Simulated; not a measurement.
## CsAu: the gap against volume

CsAu, Pm-3m, a = 4.373 Å. The structure is a COD entry; whether it is the stable form wasn't checked. The program: PBE, PAW, 420 eV, Γ-centred 6×6×6 mesh on 2 atoms, Gaussian smearing 0.02 eV; no spin polarisation. Symmetry fixes shape and atoms, so the cell is only scaled; x = ln(V/V0) with V0 = 41.809 Å³/atom. The gap is read at the mesh points alone.

```
      x gap y (eV)
-0.1278       0.900
-0.0943       0.949
-0.0619       0.996
-0.0305           ?
 0.0000       1.083
 0.0296       1.124
 0.0583       1.162
 0.0953       1.210
```

Task: Fit a straight line to the other rows, give the volume deformation potential of the gap and its pressure coefficient, and predict the missing gap. B0 = 10.2 GPa.

Result: Means x = -0.01440, y = 1.0606; Σ(Δx)² = 0.04096, ΣΔxΔy = 0.05707; the slope is their ratio. y = 1.081 + 1.393 x. The slope is the deformation potential a = dE_g/d ln V = 1.39 eV, and dE_g/dP = −a/B0 = -137 meV/GPa. At x = -0.0305 the fit asked for gives 1.039 eV. The run gave 1.041 eV, so the fit is 0.002 eV too low, within the rms miss on the fitted rows (0.002 eV).

Spin-orbit coupling is left out, which matters for the bands of heavy elements. Semilocal functionals give gaps under the measured ones; changes of the gap mostly carry over better.

Wall time of the runs with 2 atoms in the input, where recorded: PBE single point (7 runs), 3.7 to 5.4 s each; PBE cell relaxation, 8.9 s. They ran on one thread of Intel Xeon at 2.5 GHz (Skylake/Cascade Lake). This isn't a like-for-like benchmark. The hosts were shared, so the times are rough. The program was a development build.
